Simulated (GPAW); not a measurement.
Input of a GPAW 26.7.0 run:

The input run.py:

```python
from ase import Atoms
from ase.filters import FrechetCellFilter
from ase.io import write
from ase.optimize import BFGS
from gpaw import GPAW, PW, setup_paths

setup_paths.insert(0, '.')

atoms = Atoms(['In'],
              cell=[[-1.88252524, 1.88252524, 1.88252524],
                    [1.88252524, -1.88252524, 1.88252524],
                    [1.88252524, 1.88252524, -1.88252524]],
              scaled_positions=[[0.0, 0.0, 0.0]],
              pbc=True)

calc = GPAW(mode=PW(600),
            xc='PBEsol',
            kpts={'size': (10, 10, 10), 'gamma': True},
            occupations={'name': 'fermi-dirac', 'width': 0.05},
            nbands=14,
            convergence={'density': 1e-05, 'forces': 0.0001},
            maxiter=150,
            txt='gpaw.txt')
atoms.calc = calc
opt = BFGS(FrechetCellFilter(atoms), trajectory='relax.traj', logfile='-')
done = opt.run(fmax=0.02, steps=60)
calc.write('gs.gpw')
write('result.traj', atoms)
print('Converged:', done)
print('Cell:', atoms.cell.cellpar().round(4))
print('Volume:', round(atoms.get_volume(), 4))
print(atoms.get_scaled_positions().round(5))
```

Potentials or basis: PAW data sets generated in the run's folder for this functional, pw.

The run is started by

```bash
$ gpaw-setup -f PBEsol In
$ OMP_NUM_THREADS=1 python run.py
```

(1) What does it give for the space group after relaxing (to 0.05 Å)?

(2) What does it give for the relaxed cell?

(3) What does it give for the band gap on the k mesh?

(4) What does it give for the relaxed volume?

Results:

(1) Im-3m (No. 229).

(2) a = 3.212 Å, b = 3.212 Å, c = 3.212 Å, α = 109.47°, β = 109.47°, γ = 109.47°.

(3) none (metal or under the smearing width).

(4) 25.51 Å³/atom.

Caveat: the real-space grid changes only in steps as the cell moves.

Run time: the PBEsol cell relaxation behind this took 24 s (wall time) on one thread of Arm Neoverse V2. The host was shared with other jobs.
